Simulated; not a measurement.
## Debugging a calculation of ZrS

Someone meant to compute ZrS with PBE, plane waves and PAW and wrote this input. Its settings were carried over from an input for a code that works in rydberg.

```yaml
crystal:
  lattice:
    - [0.0, 2.625, 2.625]
    - [2.625, 0.0, 2.625]
    - [2.625, 2.625, 0.0]
  atoms:
    - { symbol: Zr, position: [0.0, 0.0, 0.0] }
    - { symbol: S, position: [0.5, 0.5, 0.5] }
basis:
  ecutwfc: 40
kpoints:
  mp_grid: { grid: [14, 14, 14] }
hamiltonian:
  xc: pbe
scf:
  occupations: { method: gaussian, width: 0.1 }
  max_iter: 70
output:
  forces: true
  stress: true
  eigenvalues: true
```

Command:

```bash
dft run input.yaml --threads 1 --pin off --max-ram 2560MiB --backend cpu --events-out ev --progress --plain --runs-dir out
```

Output, shortened (HF is the Harris–Foulkes energy, dr2 the density residual in eV):

```text
Pseudopotential: S, paw, valence charge 6, recommended cutoff 420 eV (normal)
Crystal: 2 atoms, lattice volume = 36.176 Å³
Basis set: ecut = 40 eV, 15 PW (Γ), exchange–correlation on 16×16×16 points (8 copies of the dense FFT grid, shifted against one another)
Bands: 13, of which v1, the nominal top of the filled ones, is band 9 counted from 1 (8 counted from 0)
Symmetry: 48 space group operations
Space group: Fm-3m (ITA 225), of the structure as read, at distance tolerance 3.3e-5 Å
k-points: 104 of 2744
Initial density: superposition of atomic densities, corrected by the library's trained network
SCF iter   1: HF=-4940.986860 eV  Δρ=5.02e-1  dr2=1.07e2
SCF iter   2: HF=-4903.474206 eV  Δρ=3.50e-1  dr2=5.58e1
SCF iter   3: HF=-4861.430716 eV  Δρ=5.78e-2  dr2=2.22e0
SCF iter   4: HF=-4859.910038 eV  Δρ=1.07e-2  dr2=4.84e-2
   ...
SCF iter   7: HF=-4859.452957 eV  Δρ=1.84e-4  dr2=8.21e-6
SCF iter   8: HF=-4859.452957 eV  Δρ=1.56e-4  dr2=5.89e-6
SCF iter   9: F=-4859.452954 eV  HF=-4859.452954 eV  Δρ=1.52e-5  dr2=5.76e-8
SCF 1 converged in 9 iterations: F = -4859.452954 eV  dr2 = 5.76e-8
SCF converged after 9 iterations
Free energy (F): -4859.452954 eV
E sigma→0 (E₀):  -4859.449568 eV
Entropy (-TS):   -0.006772 eV (-3.386 meV/atom)
Fermi energy:    20.739748 eV
--- Forces (eV/Å), atoms counted from 1 ---
  atom   1  Zr    -0.00000000     0.00000000     0.00000000
  atom   2  S      0.00000000    -0.00000000    -0.00000000
--- Stress (GPa, compression-positive) ---
     -917.046078       0.000000       0.000000
        0.000000    -917.046078       0.000000
        0.000000       0.000000    -917.046078
  P = ⅓ Tr σ = -917.0461 GPa (-9170.461 kbar)
```

Problem. The run finished without an error. What is wrong all the same?

Solution. The fault is a cutoff meant in rydberg typed as eV. A bare number is read in eV; 1 Ry is 13.606 eV. The cure is a cutoff in eV, here the recommended one.

Fix (which also takes the iteration limit of the reference run):

```diff
 basis:
-  ecutwfc: 40
+  ecutwfc: 420
 scf:
-  max_iter: 70
```

Result of the mended run: a pressure of -1.62 GPa, no gap. The faulty run's energy lay 115 eV per atom higher.

The mended run took 2.4 s on 1 thread of Intel(R) Xeon(R) 6975P-C (Granite Rapids), on a shared host, peak memory 0.39 GiB.